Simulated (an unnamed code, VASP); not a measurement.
One calculation of CdS, two programs

```
Cd S
1.0
     4.19656    0.00000    0.00000
    -2.09828    3.63433    0.00000
     0.00000    0.00000    6.82884
Cd S
2 2
Direct
  0.33333 0.66667 0.99921
  0.66667 0.33333 0.49921
  0.33333 0.66667 0.37579
  0.66667 0.33333 0.87579
```

Alike in both runs: functional PBE; k mesh 9 × 9 × 4; occupations gaussian, width 0.02 eV; no spin polarisation.

The unnamed code relaxed the structure, and its values are those at the end. VASP's run is a single point on that final structure, the one shown.

```csv
,VASP,unnamed code
version,VASP 6.6.1,unnamed code
potentials or method,"VASP PAW PBE potentials, release 64 (Cd, S)","scalar-relativistic, plane waves, PAW"
plane-wave cutoff (eV),520,420
valence electrons in the cell,36,52
```

The unnamed code gave:

* gap on the k mesh at the Fermi level (eV): 1.11
* least direct gap on the mesh (eV): 1.11
* pressure (GPa): 0.0

Estimate VASP's values.

gap on the k mesh at the Fermi level (eV): 1.11; least direct gap on the mesh (eV): 1.11; pressure (GPa): 0.3.

The functional is the same, so the differences come from potentials, cutoffs and numerics. The two sets of potentials don't hold the same shells in valence.

PBE gaps usually lie below the measured ones, often by a third to a half.
